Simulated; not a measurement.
LaMg₃: one input, then a changed one

Structure from Materials Project entry mp-2306 (possibly hypothetical). The listed cell was then made from it by scaling, straining or moving an atom.

First run: DFT, PBE, all-electron LAPW, scalar-relativistic.

Command: `dft run input.yaml --threads 1 --pin off --max-ram 3072MiB --backend cpu --events-out ev --progress --plain --runs-dir out` The run took 33 s on 1 thread of AMD EPYC 9R45 96-Core Processor (Zen 5), on a shared host, peak memory 0.51 GiB.

```yaml
crystal:
  lattice:
    - [-2.6137671395, 2.6137671395, 3.7074374129]
    - [2.6137671395, -2.6137671395, 3.7074374129]
    - [2.6137671395, 2.6137671395, -3.7074374129]
  atoms:
    - { symbol: La, position: [0.0, 0.0, 0.0] }
    - { symbol: Mg, position: [0.5, 0.5, 0.0] }
    - { symbol: Mg, position: [0.25, 0.75, 0.5] }
    - { symbol: Mg, position: [0.75, 0.25, 0.5] }
kpoints:
  mp_grid: { grid: [9, 9, 9] }
scf:
  occupations: { method: fermi_dirac, width: 0.05 }
hamiltonian:
  xc: pbe
  pseudopotentials: { kind: all_electron, lapw: { basis_error: 0.001 } }
output:
  forces: true
  stress: true
relax:
  f_tol: 0.005
  max_steps: 80
  cell: {}
```

Result: converged; relaxed volume 26.438 Å³/atom; 18 SCF iterations in all.

No spin–orbit coupling, which matters for the heavy atoms here.

A second run of a changed input logged this at its end:

```
--- Band table (eV; the first three rows and the last of 75) ---
  k-point 0: bands = ["-250.9819", "-184.5612", "-184.5610", "-184.5610", "-88.5429", "-88.5426", "-88.5400", "-88.5400", "-88.5398", "-66.8770", "-66.8767", "-66.8323", "-33.6360", "-33.6360", "-33.6360", "-33.6344", "-33.6343", "-33.6343", "-33.5860", "-33.5860", "-33.5858", "-24.0670", "-7.8209", "-7.8193", "-7.8193", "2.8992", "7.8845", "7.8852", "7.8852", "9.5108", "9.5260", "9.6710", "9.9384", "9.9485", "9.9485", "10.6231"]
  k-point 1: bands = ["-250.9819", "-184.5612", "-184.5610", "-184.5610", "-88.5429", "-88.5426", "-88.5400", "-88.5400", "-88.5398", "-66.8770", "-66.8767", "-66.8323", "-33.6362", "-33.6362", "-33.6356", "-33.6346", "-33.6343", "-33.6341", "-33.5860", "-33.5859", "-33.5857", "-24.0665", "-7.8295", "-7.8243", "-7.8227", "3.0711", "7.5816", "7.9060", "7.9075", "8.7358", "9.5951", "9.9215", "10.0521", "10.0596", "10.3000", "10.6231"]
  k-point 2: bands = ["-250.9819", "-184.5612", "-184.5610", "-184.5610", "-88.5429", "-88.5426", "-88.5400", "-88.5400", "-88.5398", "-66.8769", "-66.8767", "-66.8323", "-33.6367", "-33.6367", "-33.6353", "-33.6348", "-33.6339", "-33.6338", "-33.5863", "-33.5857", "-33.5856", "-24.0652", "-7.8546", "-7.8329", "-7.8315", "3.5603", "7.0593", "7.7063", "8.0032", "8.0092", "9.8183", "10.2485", "10.2791", "10.2819", "10.4784", "10.6205"]
  k-point 74: bands = ["-250.9819", "-184.5612", "-184.5610", "-184.5610", "-88.5429", "-88.5426", "-88.5400", "-88.5400", "-88.5398", "-66.8768", "-66.8768", "-66.8323", "-33.6375", "-33.6375", "-33.6366", "-33.6334", "-33.6334", "-33.6332", "-33.5865", "-33.5855", "-33.5854", "-24.0627", "-7.8992", "-7.8528", "-7.8470", "5.2566", "6.0451", "6.3422", "8.2520", "8.4206", "10.0813", "10.1978", "10.4758", "10.5026", "10.5261", "10.5341"]
End of that report.
this run last wrote the structure of step 1 to <dir>
Error: variable-cell relaxation did not converge after 1 steps: max|allowed force component| = 9.22e-19 eV/Å (threshold 5.0e-3), largest principal stress residual = 1.78e0 GPa on the free part of the cell (threshold 5.0e-2). Raise `relax.max_steps` over both its present limit and 1, loosen the thresholds, or start from a cell closer to the target (`relax.cell.p_target` or `relax.cell.sigma_target`). Where this run's directory can be resumed (`checkpoint.write`), a resume goes on for up to `relax.max_steps` more
```

Question: What was wrong with the input?

Answer: Too few relaxation steps, by this change (others could give a like log):
```diff
@@ -13,4 +13,5 @@
 scf:
   occupations: { method: fermi_dirac, width: 0.05 }
+  max_iter: 100
 hamiltonian:
   xc: pbe
@@ -21,5 +22,5 @@
 relax:
   f_tol: 0.005
-  max_steps: 80
+  max_steps: 1
   cell: {}
```
